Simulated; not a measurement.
SrPb under changes of volume

One of the cells (35.656 Å³/atom); the others are scaled copies at fixed shape and fractional positions:

```
Pb Sr
1.0
     2.50900   -6.11500    0.00000
     2.50900    6.11500    0.00000
     0.00000    0.00000    4.64800
Pb Sr
2 2
Direct
  0.42200 0.57800 0.25000
  0.57800 0.42200 0.75000
  0.13200 0.86800 0.25000
  0.86800 0.13200 0.75000
```

```yaml
Program: an electronic-structure code
Functional: PBEsol
Potentials_or_basis: all-electron LAPW, scalar-relativistic
Cutoff: 226 eV (chosen from the basis error)
Basis_error_allowed: 0.001 eV/atom
k_mesh: 6 × 6 × 6
Occupations: fermi-dirac, width 0.05 eV
Spin: no spin polarisation
```

| volume (Å³/atom) | energy over the lowest point (meV/atom) | pressure (GPa) | largest force (eV/Å) |
| --- | --- | --- | --- |
| 33.517 | ? | ? | ? |
| 34.230 | 9.07 | 1.8 | 0.775 |
| 34.943 | 2.85 | 1.0 | 0.691 |
| 35.656 | 0.00 | 0.3 | 0.614 |
| 36.369 | 0.18 | -0.3 | 0.542 |
| 37.082 | 3.08 | -0.9 | 0.474 |
| 37.795 | 8.41 | -1.4 | 0.411 |

**Question.** What does the run at 33.517 Å³/atom give?

**Answer.** Energy over the lowest point 19.07 meV/atom; pressure 2.7 GPa; largest force 0.866 eV/Å.

Worked out: A Birch-Murnaghan fit of order 3 (a polynomial in V^(-2/3)) to the other rows has its minimum at 35.96 Å³/atom with B0 = V·E''(V) = 33 GPa and B' = 4.5 at fixed shape and positions, which overstates the stiffness. It gives 19.06 meV/atom at 33.517 Å³/atom, against the run's 19.07, and -dE/dV = 2.7 GPa, against 2.7.

Energies are extrapolated to zero smearing.

Time and hardware: 7 timed runs behind this (PBEsol single point; inputs of 4 atoms) took 14 to 16 s of wall time each (median 15 s), on 2 threads of AMD EPYC 9R45 (Zen 5). Launch command: `dft run input.yaml --threads 2 --pin off --max-ram 8192MiB --backend cpu --events-out ev --progress --plain --runs-dir out`. The hosts were shared, so the times are rough. The program was a development build.
